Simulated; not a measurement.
# Relaxing TlBi2

All numbers below come from DFT PBE, scalar-relativistic, plane waves, PAW. Cutoff 420 eV, Γ-centred k mesh, Gaussian smearing, no spin polarisation in the final step.

This is the end of a relaxation of cell and atoms.

```xyz
3
Lattice="5.7564 0.0000 0.0000 -2.8782 4.9852 0.0000 0.0000 0.0000 3.4019" Properties=species:S:1:pos:R:3 pbc="T T T"
Tl    0.0000    0.0000    0.0000
Bi    2.8782    1.6617    1.7009
Bi    0.0000    3.3234    1.7009
```

Energies over the elements count from the elements' standard structures at the same level, with no empirical corrections.

**Question.** What space group does it have?

**Answer.** P6/mmm (No. 191). Conventional cell: a = 5.756 Å, c = 3.402 Å. Tl is coordinated by 2 Tl at 3.40 Å and 12 Bi at 3.73 Å; Bi is coordinated by 5 Bi at 3.32–3.40 Å and 6 Tl at 3.73 Å.

**Question.** How far does it lie from the elements in energy?

**Answer.** -0.02 eV/atom.

**Question.** Is it a metal?

**Answer.** Yes, bands cross the Fermi level on the 12×12×14 mesh.

The final run used a 12×12×14 mesh on its 3-atom cell and 0.10 eV smearing. For metals, differences of a few meV/atom aren't resolved. Spin–orbit coupling is left out.

Cost: 2 runs of about 1.3 core-minutes in all, on Arm Neoverse V2 (shared hosts).